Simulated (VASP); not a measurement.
# CuO2 (Cmcm) in VASP: equation of state

Aim: energy against volume of CuO2 in PBEsol, for its equilibrium volume and stiffness.

Everything below comes from runs of VASP 6.6.1. Logs are shortened: lines on timing, memory, paths and dates and some standing lists are left out, and cuts for length are marked.

### 1 Starting point

The structure is orthorhombic, space group Cmcm (No. 63). The conventional cell has a = 2.825 Å, b = 10.421 Å, c = 4.343 Å, α = 90.00°, β = 90.00°, γ = 90.00°. Around Cu (site symmetry m2m) lie 4 O at 1.86 to 1.90 Å. Around O (site symmetry m2m) lie 2 Cu at 1.90 Å. O (site symmetry m2m) is surrounded by 2 Cu at 1.86 Å.

The cell comes from a database or a generator and needn't be the stable form of this composition.

### 2 Equation of state, PBEsol, 10.02 Å³/atom (volume scaled by 0.94)

Input file INCAR:

```
  ALGO = Normal
  EDIFF = 1E-7
  ENCUT = 520
  GGA = PS
  ISIF = 2
  ISMEAR = -1
  KPAR = 2
  LASPH = True
  LCHARG = False
  LREAL = False
  LWAVE = False
  NBANDS = 32
  NELM = 100
  PREC = Accurate
  SIGMA = 0.05
```

Input file KPOINTS:

```
k-points
0
Gamma
  10 10 6
```

Input file POSCAR:

```
CuO2
1.0
    1.3837780310     -5.1043753772      0.0000000000
    1.3837780310      5.1043753772      0.0000000000
    0.0000000000      0.0000000000      4.2547578147
Cu O
2 4
Direct
    0.1672530000      0.8327470000      0.7500000000
    0.8327470000      0.1672530000      0.2500000000
    0.7889700000      0.2110300000      0.7500000000
    0.2110300000      0.7889700000      0.2500000000
    0.5514860000      0.4485140000      0.7500000000
    0.4485140000      0.5514860000      0.2500000000
```

Potentials or basis: VASP PAW PBE potentials, release 64 (Cu, O).

Started as:

```
$ cat potpaw_PBE.64/Cu/POTCAR potpaw_PBE.64/O/POTCAR > POTCAR
$ mpirun -np 2 vasp_std > vasp.out
```

OUTCAR:

```text
EDIFF = 1E-7
   ENCUT = 520
   GGA = PS
   ISIF = 2
   ISMEAR = -1
   LASPH = True
   LREAL = False
   NELM = 100
   PREC = Accurate

 Found    124 irreducible k-points:

 Following reciprocal coordinates:
            Coordinates               Weight
  0.000000  0.000000  0.000000      1.000000
  0.100000  0.000000  0.000000      4.000000
  0.200000  0.000000  0.000000      4.000000
  0.300000  0.000000  0.000000      4.000000
  0.400000  0.000000  0.000000      4.000000
  0.500000  0.000000  0.000000      2.000000
   k-points           NKPTS =    124   k-points in BZ     NKDIM =    124   number of bands    NBANDS=     32
   number of dos      NEDOS =    301   number of ions     NIONS =      6
   total plane-waves  NPLWV =  51200
   dimension x,y,z NGX =    40 NGY =   40 NGZ =   32
   dimension x,y,z NGXF=    80 NGYF=   80 NGZF=   64
   ions per type =               2   4
   NGX,Y,Z   is equivalent  to a cutoff of  12.57, 12.57, 12.50 a.u.
   NGXF,Y,Z  is equivalent  to a cutoff of  25.15, 25.15, 25.01 a.u.
 SYSTEM =  unknown system
   PREC   = accura    normal or accurate (medium, high low for compatibility)
   ISTART =      0    job   : 0-new  1-cont  2-samecut
   ICHARG =      2    charge: 1-file 2-atom 10-const
   ISPIN  =      1    spin polarized calculation?
   LNONCOLLINEAR =      F non collinear calculations
   LSORBIT =      F    spin-orbit coupling
   LASPH  =      T    aspherical Exc in radial PAW
   ENCUT  =  520.0 eV  38.22 Ry    6.18 a.u.   9.83  9.83  7.91*2*pi/ulx,y,z
   NELM   =    100;   NELMIN=  2; NELMDL= -5     # of ELM steps
   EDIFF  = 0.1E-06   stopping-criterion for ELM
   LREAL  =      F    real-space projection
   EDIFFG = 0.1E-05   stopping-criterion for IOM
   NSW    =      0    number of steps for IOM
   IBRION =     -1    ionic relax: 0-MD 1-quasi-New 2-CG
   NFREE  =      0    steps in history (QN), initial steepest desc. (CG)
   ISIF   =      2    stress and relaxation
   ISYM   =      2    0-nonsym 1-usesym 2-fastsym
   POTIM  = 0.5000    time-step for ionic-motion
   TEBEG  =    0.0;   TEEND  =   0.0 temperature during run
   PSTRESS=    0.0 pullay stress
   NELECT =      46.0000    total number of electrons
   NUPDOWN=      -1.0000    fix difference up-down
   EMIN   =  10.00;   EMAX   =-10.00  energy-range for DOS
   EFERMI =   0.00;   METHOD = LEGACY
   ISMEAR =    -1;   SIGMA  =   0.05  broadening in eV -4-tet -1-fermi 0-gaus
   EFERMI_NEDOS =   21; number of points for ismear=-14 and -15
   IALGO  =     38    algorithm
   IMIX   =      4    mixing-type and parameters
     AMIX     =   0.40;   BMIX     =  1.00
     AMIX_MAG =   1.60;   BMIX_MAG =  1.00
  volume/ion in A,a.u.               =      10.02        67.60
  Fermi-wavevector in a.u.,A,eV,Ry     =   1.497463  2.829795 30.509649  2.242396
  Thomas-Fermi vector in A             =   2.609348
   LORBIT       =      0    0 simple, 1 ext, 2 COOP (PROOUT), +10 PAW based schemes
   GGA     = PS    functional components
   LHFCALC =     F    Hartree Fock is set to
   AEXX    =    0.0000 exact exchange contribution
   IVDW    =     0    specifies the selected vdW correction
   LEPSILON=     F    determine dielectric tensor
   LRPA    =     F    only Hartree local field effects (RPA)
 non-spin polarized calculation
  energy-cutoff  :      520.00
  volume of cell :       60.11
 maximum number of plane-waves:      1640
   NGX = 19   NGY = 19   NGZ = 15

 number of electron      46.0000009 magnetization

 Free energy of the ion-electron system (eV)
  ---------------------------------------------------
  ext. energy  EPLUGINS =         0.00000000
  ---------------------------------------------------
  free energy    TOTEN  =       -29.79092094 eV

  energy without entropy =      -29.75484273  energy(sigma->0) =      -29.77288184

 E-fermi :   3.1675     XC(G=0): -11.5695

 val. band max:        3.1663306652   @ k =   0.4000   0.2000   0.1667
 cond. band min:       3.1795038607   @ k =   0.2000   0.0000   0.1667
 fundamental gap:      0.0131731956
 Fermi energy:         3.1675401801

 k-point     1 :       0.0000    0.0000    0.0000
  band No.  band energies     occupation
      1     -16.5116      2.00000
      2     -14.7960      2.00000
      3     -14.5942      2.00000
      4     -13.8716      2.00000
      5      -3.4467      2.00000
      6      -3.3069      2.00000
[... 24 lines left out ...]
     31      15.1752      0.00000
     32      16.5270      0.00000

 k-point     2 :       0.1000    0.0000    0.0000
  band No.  band energies     occupation
      1     -16.4094      2.00000
      2     -14.7686      2.00000
      3     -14.5711      2.00000
      4     -13.8767      2.00000
      5      -3.4084      2.00000
      6      -3.2450      2.00000
[... 24 lines left out ...]
     31      15.4554      0.00000
     32      16.4277      0.00000

 k-point     3 :       0.2000    0.0000    0.0000
  band No.  band energies     occupation
      1     -16.1211      2.00000
      2     -14.7136      2.00000
      3     -14.5069      2.00000
      4     -13.8830      2.00000
      5      -3.2692      2.00000
      6      -3.0714      2.00000
[... 24 lines left out ...]
     31      16.1588      0.00000
     32      16.2052      0.00000

 k-point     4 :       0.3000    0.0000    0.0000
  band No.  band energies     occupation
      1     -15.7038      2.00000
      2     -14.6705      2.00000
      3     -14.4596      2.00000
      4     -13.8652      2.00000
      5      -3.0574      2.00000
      6      -2.8174      2.00000
[... 24 lines left out ...]
     31      16.2793      0.00000
     32      17.0791      0.00000

 k-point     5 :       0.4000    0.0000    0.0000
  band No.  band energies     occupation
      1     -15.2536      2.00000
      2     -14.6740      2.00000
      3     -14.5003      2.00000
      4     -13.8177      2.00000
      5      -3.0727      2.00000
      6      -2.8322      2.00000
[... 24 lines left out ...]
     31      16.8100      0.00000
     32      16.8931      0.00000

 k-point     6 :       0.5000    0.0000    0.0000
  band No.  band energies     occupation
      1     -14.9423      2.00000
      2     -14.7947      2.00000
      3     -14.5364      2.00000
      4     -13.7920      2.00000
      5      -3.2788      2.00000
      6      -2.9972      2.00000
[... 24 lines left out ...]
     31      16.5404      0.00000
     32      17.0100      0.00000

 [... further k-points ...]
[... 5 lines left out ...]
  --------------------------------------------------------------------------------------
  -------------------------------------------------------------------------------------
  Total        1.6025744      1.1254100     -0.2873049      0.0000000     -0.0000000      0.0000000
  in kB       42.7183938     29.9990491     -7.6584310      0.0000000     -0.0000000      0.0000000
  external PRESSURE =      21.6863373 kB  Pullay stress =       0.0000000 kB

 VOLUME and BASIS-vectors are now :
 -----------------------------------------------------------------------------
  energy-cutoff  :      520.00
  volume of cell :       60.11
      direct lattice vectors                 reciprocal lattice vectors
     1.383778031 -5.104375377  0.000000000     0.361329627 -0.097955178  0.000000000
     1.383778031  5.104375377  0.000000000     0.361329627  0.097955178  0.000000000
     0.000000000  0.000000000  4.254757815     0.000000000  0.000000000  0.235031004

 POSITION                                       TOTAL-FORCE (eV/Angst)
 -----------------------------------------------------------------------------------
      1.38378      3.39693      3.19107         0.000000      0.031942     -0.000000
      1.38378     -3.39693      1.06369         0.000000     -0.031942      0.000000
      1.38378     -2.95002      3.19107         0.000000     -0.208981      0.000000
      1.38378      2.95002      1.06369         0.000000      0.208981     -0.000000
      1.38378     -0.52561      3.19107         0.000000      0.464748     -0.000000
      1.38378      0.52561      1.06369         0.000000     -0.464748      0.000000
 -----------------------------------------------------------------------------------
    total drift:                                0.000000      0.000000     -0.000000

  FREE ENERGIE OF THE ION-ELECTRON SYSTEM (eV)
  ---------------------------------------------------
  free  energy   TOTEN  =       -29.7909209386 eV

  energy  without entropy=      -29.7548427328  energy(sigma->0) =      -29.77288184
```

Run time: 94 s. Hardware: 2 MPI ranks of Intel Xeon 6975P-C (Granite Rapids), shared host; peak memory 0.32 GiB.

What came out:

```yaml
Free_energy: -29.7909 eV
Pressure: 2.2 GPa
Largest_force: 0.465 eV/Å
Band_gap_on_the_k_mesh: none (metal or under the smearing width)
```

Caveat: the PAW data sets were made with another functional, which shifts forces and pressure a little; the run has no spin polarisation; semilocal functionals often make such compounds metallic where correlation or magnetic order opens a gap, which also shifts bond lengths.

### 3 Equation of state, PBEsol, 10.23 Å³/atom (volume scaled by 0.96)

INCAR is that of step 2.

KPOINTS is that of step 2.

POSCAR, as its differences from that of step 2:

```diff
@@ -2,5 +2,5 @@
 1.0
-    1.3837780310     -5.1043753772      0.0000000000
-    1.3837780310      5.1043753772      0.0000000000
-    0.0000000000      0.0000000000      4.2547578147
+    1.3935232678     -5.1403228671      0.0000000000
+    1.3935232678      5.1403228671      0.0000000000
+    0.0000000000      0.0000000000      4.2847218851
 Cu O
```

Potentials or basis: VASP PAW PBE potentials, release 64 (Cu, O).

Started as:

```
$ cat potpaw_PBE.64/Cu/POTCAR potpaw_PBE.64/O/POTCAR > POTCAR
$ mpirun -np 2 vasp_std > vasp.out
```

Wall time 2 min (2 MPI ranks of Intel Xeon 6975P-C (Granite Rapids), shared host); peak memory 0.33 GiB.

The run converged. Its results:

```yaml
Free_energy: -29.7953 eV
Pressure: -1.6 GPa
Largest_force: 0.217 eV/Å
Band_gap_on_the_k_mesh: none (metal or under the smearing width)
```

Caveat: the PAW data sets were made with another functional, which shifts forces and pressure a little; the run has no spin polarisation; semilocal functionals often make such compounds metallic where correlation or magnetic order opens a gap, which also shifts bond lengths.

### 4 Equation of state, PBEsol, 10.44 Å³/atom (volume scaled by 0.98)

INCAR is that of step 3.

KPOINTS is that of step 3.

POSCAR, as its differences from that of step 3:

```diff
@@ -2,5 +2,5 @@
 1.0
-    1.3935232678     -5.1403228671      0.0000000000
-    1.3935232678      5.1403228671      0.0000000000
-    0.0000000000      0.0000000000      4.2847218851
+    1.4031340768     -5.1757744899      0.0000000000
+    1.4031340768      5.1757744899      0.0000000000
+    0.0000000000      0.0000000000      4.3142726250
 Cu O
```

Started as:

```
$ cat potpaw_PBE.64/Cu/POTCAR potpaw_PBE.64/O/POTCAR > POTCAR
$ mpirun -np 2 vasp_std > vasp.out
```

Run time: 95 s. Hardware: 2 MPI ranks of Intel Xeon 6975P-C (Granite Rapids), shared host; peak memory 0.33 GiB.

The run converged. Its results:

* Free energy: -29.7715 eV
* Pressure: -4.9 GPa
* Largest force: 0.234 eV/Å
* Band gap on the k mesh: none (metal or under the smearing width)

Caveat: the PAW data sets were made with another functional, which shifts forces and pressure a little; the run has no spin polarisation; semilocal functionals often make such compounds metallic where correlation or magnetic order opens a gap, which also shifts bond lengths.

### 5 Equation of state, PBEsol, 10.87 Å³/atom (volume scaled by 1.02)

INCAR is that of step 4.

KPOINTS is that of step 4.

POSCAR, as its differences from that of step 4:

```diff
@@ -2,5 +2,5 @@
 1.0
-    1.4031340768     -5.1757744899      0.0000000000
-    1.4031340768      5.1757744899      0.0000000000
-    0.0000000000      0.0000000000      4.3142726250
+    1.4219703389     -5.2452562640      0.0000000000
+    1.4219703389      5.2452562640      0.0000000000
+    0.0000000000      0.0000000000      4.3721892356
 Cu O
```

Started as:

```
$ cat potpaw_PBE.64/Cu/POTCAR potpaw_PBE.64/O/POTCAR > POTCAR
$ mpirun -np 2 vasp_std > vasp.out
```

Run time: 1.7 min. Hardware: 2 MPI ranks of Intel Xeon 6975P-C (Granite Rapids), shared host; peak memory 0.35 GiB.

It converged, with:

```yaml
Free_energy: -29.6517 eV
Pressure: -10.5 GPa
Largest_force: 0.608 eV/Å
Band_gap_on_the_k_mesh: none (metal or under the smearing width)
```

Caveat: the PAW data sets were made with another functional, which shifts forces and pressure a little; the run has no spin polarisation; semilocal functionals often make such compounds metallic where correlation or magnetic order opens a gap, which also shifts bond lengths.

### 6 Equation of state, PBEsol, 11.08 Å³/atom (volume scaled by 1.04)

INCAR is that of step 5.

KPOINTS is that of step 5.

POSCAR, as its differences from that of step 5:

```diff
@@ -2,5 +2,5 @@
 1.0
-    1.4219703389     -5.2452562640      0.0000000000
-    1.4219703389      5.2452562640      0.0000000000
-    0.0000000000      0.0000000000      4.3721892356
+    1.4312041712     -5.2793173240      0.0000000000
+    1.4312041712      5.2793173240      0.0000000000
+    0.0000000000      0.0000000000      4.4005808704
 Cu O
```

Potentials or basis: VASP PAW PBE potentials, release 64 (Cu, O).

Started as:

```
$ cat potpaw_PBE.64/Cu/POTCAR potpaw_PBE.64/O/POTCAR > POTCAR
$ mpirun -np 2 vasp_std > vasp.out
```

It took 2 min on 2 MPI ranks of Intel Xeon 6975P-C (Granite Rapids), shared host; peak memory 0.36 GiB.

It converged, with:

| Property | Result |
| --- | --- |
| Free energy | -29.5611 eV |
| Pressure | -12.8 GPa |
| Largest force | 0.772 eV/Å |
| Band gap on the k mesh | none (metal or under the smearing width) |

Caveat: the PAW data sets were made with another functional, which shifts forces and pressure a little; the run has no spin polarisation; semilocal functionals often make such compounds metallic where correlation or magnetic order opens a gap, which also shifts bond lengths.

### 7 Equation of state, PBEsol, 11.30 Å³/atom (volume scaled by 1.06)

INCAR is that of step 6.

KPOINTS is that of step 6.

POSCAR, as its differences from that of step 6:

```diff
@@ -2,5 +2,5 @@
 1.0
-    1.4312041712     -5.2793173240      0.0000000000
-    1.4312041712      5.2793173240      0.0000000000
-    0.0000000000      0.0000000000      4.4005808704
+    1.4403203671     -5.3129444556      0.0000000000
+    1.4403203671      5.3129444556      0.0000000000
+    0.0000000000      0.0000000000      4.4286108036
 Cu O
```

Started as:

```
$ cat potpaw_PBE.64/Cu/POTCAR potpaw_PBE.64/O/POTCAR > POTCAR
$ mpirun -np 2 vasp_std > vasp.out
```

Wall time 2 min (2 MPI ranks of Intel Xeon 6975P-C (Granite Rapids), shared host); peak memory 0.37 GiB.

Results (log left out):

```yaml
Free_energy: -29.4532 eV
Pressure: -14.8 GPa
Largest_force: 0.923 eV/Å
Band_gap_on_the_k_mesh: none (metal or under the smearing width)
```

Caveat: the PAW data sets were made with another functional, which shifts forces and pressure a little; the run has no spin polarisation; semilocal functionals often make such compounds metallic where correlation or magnetic order opens a gap, which also shifts bond lengths.

### 8 Equation of state, PBEsol

Potentials or basis: VASP PAW PBE potentials, release 64 (Cu, O).

No new run: the results of the series are fitted here.

Results:

```
Equilibrium volume                        : 10.15 Å³/atom
Bulk modulus at fixed shape and positions : 176 GPa
Pressure derivative of the bulk modulus   : 4.8
```

Energy against volume, from the lowest point:
```
volume (Å³/atom)  energy (meV/atom)
          10.018               0.73
          10.231               0.00
          10.444               3.97
          10.657              12.10
          10.870              23.93
          11.083              39.03
          11.296              57.02
```

Caveat: the cell was scaled at fixed shape and fractional positions, which overstates the stiffness of a crystal with free parameters, most of all of layers and chains; the PAW data sets were made with another functional, which shifts forces and pressure a little; the run has no spin polarisation.
